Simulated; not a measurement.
**Point defect: Li interstitial in TaAs**

Computed with DFT PBEsol, scalar-relativistic, plane waves, PAW. Run with 420 eV cutoff, 5×5×5 k-mesh, Gaussian smearing of 0.10 eV, no spin polarisation.

Host crystal, relaxed:

```xyz
4
Lattice="-1.7144 1.7144 5.7911 1.7144 -1.7144 5.7911 1.7144 1.7144 -5.7911" Properties=species:S:1:pos:R:3 pbc="T T T"
Ta    1.7144    0.0000    5.7948
Ta    0.0000    0.0000    8.6903
As    1.7144    0.0000    0.9531
As    0.0000    0.0000    3.8486
```

Supercell of 20 atoms, rows in host cell vectors: 2 1 3; -1 2 1; -1 -2 -2. Atoms relax at the host's cell from a start displaced at random by 0.06 Å near the defect, so other minima may exist. The cell is small, so energies carry finite-size errors of tenths of an eV. The host is a metal. Atoms are taken from and returned to the elements' standard states.

A cell with an odd number of electrons and no spin polarisation is a metal by construction and may be lower with spin. Spin-orbit coupling is left out, which matters for the bands and energies of heavy elements.

Defect: Li interstitial set at (0.036, 0.036, 0.000) of the host cell. In charge 0 some atom moved by up to 1.5 Å, so the relaxed defect can differ in kind from the start. Before relaxation its nearest neighbours are 2 Ta at 1.76 Å, 2 As at 1.80 Å.

```tsv
charge	E_f at the valence band top (eV)	moment (μB)	largest move (Å)	atoms near the site
0	1.30	0.00	1.48	1 As at 2.10 Å, 2 As at 2.11 Å, 2 Ta at 2.58 Å, 4 Ta at 2.63 Å
```

Cost: 5 of the runs behind this took 2.1 s to 18 min of wall time each (median 6.3 s), on 1 to 4 threads of Intel Xeon Platinum 8488C (Sapphire Rapids) or virtual AMD Turin (Zen 5), where recorded. For example: PBEsol single point (20 atoms), 23 s on 4 threads; PBEsol relaxation (21 atoms), 18 min on 4 threads. This isn't a like-for-like benchmark. Some machines were shared, so the times are rough. The program was a development build.
